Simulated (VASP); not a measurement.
The system is CoIr.

```
Ir Co
1.0
     2.67464    0.00000    0.00000
    -1.33732    2.31631    0.00000
     0.00000    0.00000    4.10252
Ir Co
1 1
Direct
  0.66667 0.33333 0.50000
  0.00000 0.00000 0.00000
```

The cell comes from a database or a generator and needn't be the stable form of this composition.

- Program: VASP 6.6.1
- Task: relaxation of cell and atoms
- Functional: TPSS
- Potentials or basis: VASP PAW PBE potentials, release 64 (Ir, Co)
- Cutoff: 600 eV
- k mesh: 11 × 11 × 7
- Occupations: methfessel-paxton, width 0.1 eV
- Spin: collinear spin, ferromagnetic start
- Starting moments: [0.6, 2.0] μB

At the start: pressure 1.4 GPa; volume 12.71 Å³/atom.

Problem. How do energy, volume and symmetry change on relaxing?

Solution. Over 5 steps the energy falls by 6.8 meV/atom and the volume is 12.81 Å³/atom (+0.8 %); space group P-6m2 (No. 187, to 0.05 Å); moment 2.14 μB per cell.

Step by step:
```tsv
step	energy change (eV)	largest force (eV/Å)	pressure (GPa)	volume (Å³)
1	0.0000	0.0000	1.37	25.42
2	-0.0118	0.0000	-1.50	25.81
3	-0.0131	0.0000	-1.03	25.72
4	-0.0123	0.0000	1.87	25.45
5	-0.0135	0.0000	-0.04	25.62
```

Final structure:
```
CELL_PARAMETERS angstrom
2.65765 0.00000 0.00000
-1.32883 2.30160 0.00000
0.00000 0.00000 4.18785
ATOMIC_POSITIONS crystal
Ir 0.66667 0.33333 0.50000
Co 0.00000 0.00000 0.00000
```

Caveat: the PAW data sets were made with another functional, which shifts forces and pressure a little.

Timing: the TPSS cell relaxation behind this (2 atoms in its input) took 13 min of wall time on one MPI rank of Intel Xeon Platinum 8259CL (Skylake/Cascade Lake). Command: `mpirun -np 1 vasp_std > vasp.out`. The host was shared, so the time is rough.
